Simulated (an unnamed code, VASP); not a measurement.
**FeSi2 (Linzhiite): VASP beside the unnamed code**

```
CELL_PARAMETERS angstrom
2.66599 0.00000 0.00000
0.00000 2.66599 0.00000
0.00000 0.00000 5.09358
ATOMIC_POSITIONS crystal
Fe 0.00000 0.00000 0.00000
Si 0.50000 0.50000 0.73000
Si 0.50000 0.50000 0.27000
```

Change from the starting cell: volume scaled by 0.98.

Alike in both runs: task single point; functional r2SCAN; k mesh 10 × 10 × 5; occupations fermi-dirac, width 0.05 eV; collinear spin, ferromagnetic start.

|  | VASP | unnamed code |
| --- | --- | --- |
| version | VASP 6.6.1 | unnamed code |
| potentials or method | VASP PAW PBE potentials, release 64 (Fe, Si) | unnamed-code PAW |
| plane-wave cutoff (eV) | 520 | 500 |
| valence electrons in the cell | 16 | 24 |

```tsv
	VASP	unnamed code	unnamed code less VASP
gap on the k mesh at the Fermi level (eV)	none	none	-
pressure (GPa)	3.4	3.2	-0.19
largest component of the traceless stress (GPa)	1.57	1.38	-0.195
rms of the force components (eV/Å)	0.132	0.117	-0.0153
net moment per atom (μB)	0.05	0.05	0.000
size of the moment on the site where the two differ most (μB)	0.18	0.19	+0.007
```

Site moments also hang on the region over which each program counts them. Atom by atom the forces differ by 0.015 eV/Å (rms over components). A gap of «none» marks a metal or a gap that the smearing closes. With one functional, cell and mesh, what is left measures potentials, basis and numerics. The two sets of potentials don't hold the same shells in valence.

Caveats: the PAW data sets were made with another functional, which shifts forces and pressure a little (VASP); the magnetic or orbital state may not be the lowest (unnamed code); the PAW data sets come from PBE, with cores solved anew for the run's functional, which leaves a small shift of forces and pressure (unnamed code); the starting moments weren't kept (unnamed code).

Time and hardware:

|  | VASP | unnamed code |
| --- | --- | --- |
| wall time | not given | 17 s |
| run on | 1 core | 2 threads |
| processor | AMD EPYC 9R45 (Zen 5) | AMD EPYC (Zen 3) |
| launch command | `mpirun -np 1 vasp_std > vasp.out` | `dft run input.yaml --threads 2 --pin off --max-ram 5632MiB --backend cpu --events-out ev --progress --plain --runs-dir out` |

Each time is that of a single run on a shared host, so it is rough. A run may also have computed things that aren't shown. The unnamed code was a development build. These times show the scale of the cost.
